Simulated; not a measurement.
## A series in volume per atom on ZrRu

Periodic Kohn-Sham DFT of a crystal at fixed atoms; pressure and stress are positive in compression; the energy is the free energy less that of spherical unpolarised free atoms; site moments are those in the method's own spheres, positive along +z. The results are calculated, by an electronic-structure code.

Cell of the first row (space group Pm-3m, No. 221):
```
CELL_PARAMETERS angstrom
3.19490 0.00000 0.00000
0.00000 3.19490 0.00000
0.00000 0.00000 3.19490
ATOMIC_POSITIONS crystal
Zr 0.50000 0.50000 0.50000
Ru 0.00000 0.00000 0.00000
```

Settings of every row: method all-electron LAPW; functional PBE; relativity scalar; k mesh 13x13x13; filling fermi-dirac; smearing width 0.08 eV; basis error target 0.25 meV/atom; nucleus gaussian.

Atom start moment: 0 on all atoms.

```csv
row,volume per atom (Å³),energy less free atoms (eV/atom),pressure (GPa)
1,16.306,?,?
2,16.735,-8.9058,8.802
3,17.164,-8.9221,3.53
4,17.593,-8.9253,-1.111
5,18.022,-8.9167,-5.194
```

Question: what energy less free atoms and pressure should row 1 give?

Worked fit of energy less free atoms. Take u = (V_r/V)^(2/3) − 1 with V_r = 17.379 Å³ an atom, which is twice the finite (Eulerian) strain; such expansions in the strain, on which the Birch-Murnaghan equation of state is built, carry the rest volume and the bulk modulus. The shown rows have u = 0.02549, 0.00833, -0.00813, -0.02393. Least squares give energy less free atoms = −8.92525 + 0.1857 × u + 22.674 × u² eV/atom; a straight line predicts inner rows, each left out in turn, worse (root mean square 0.0088 against 7.7e-05 eV/atom). All shown rows lie on it to the printed digit. Its lowest point lies at u = -0.0041, or V = 17.49 Å³ an atom, and the curvature there gives the bulk modulus at fixed shape and fractions, B = (4/9)(1 + u)² E″(u)/V = 183 GPa. The withheld row has u = 0.0434, so the fit gives −8.92525 + 0.1857 × (0.0434) + 22.674 × (0.0434)² = -8.8745 eV/atom.

The calculation gave -8.8744 eV/atom. The fit lies 0.0001 eV/atom (0.2 % of the column's range) below it, one unit of the last digit. This row lies beyond the range of the fit.

Worked fit of pressure. Take u = (V_r/V)^(2/3) − 1 with V_r = 17.379 Å³ an atom, which is twice the finite (Eulerian) strain; such expansions in the strain, on which the Birch-Murnaghan equation of state is built, carry the rest volume and the bulk modulus. The shown rows have u = 0.02549, 0.00833, -0.00813, -0.02393. Least squares give pressure = 1.1311 + 282.025 × u + 741.19 × u² GPa; a straight line predicts inner rows, each left out in turn, worse (root mean square 0.29 against 0.004 GPa). The rows lie off it by 0.001, -0.002, 0.002, -0.001. The pressure vanishes at u = -0.0041, or V = 17.49 Å³ an atom, and there the bulk modulus at fixed shape and fractions is B = −V dP/dV = (2/3)(1 + u) dP/du = 183 GPa. The withheld row has u = 0.0434, so the fit gives 1.1311 + 282.025 × (0.0434) + 741.19 × (0.0434)² = 14.767 GPa.

The calculation gave 14.785 GPa. The fit lies 0.018 GPa (0.09 % of the column's range) below it; its largest miss of a shown row is 0.002 GPa. This row lies beyond the range of the fit.

Timing: 5 timed runs behind this (inputs of 2 atoms) took 27 to 49 s of wall time each (median 35 s), on one thread of Intel Xeon Platinum 8488C (Sapphire Rapids). Launch command: `dft run input.yaml --threads 1 --pin off --max-ram 2048MiB --backend cpu --events-out ev --progress --plain --runs-dir out`. The hosts were shared, and the program was a development build.
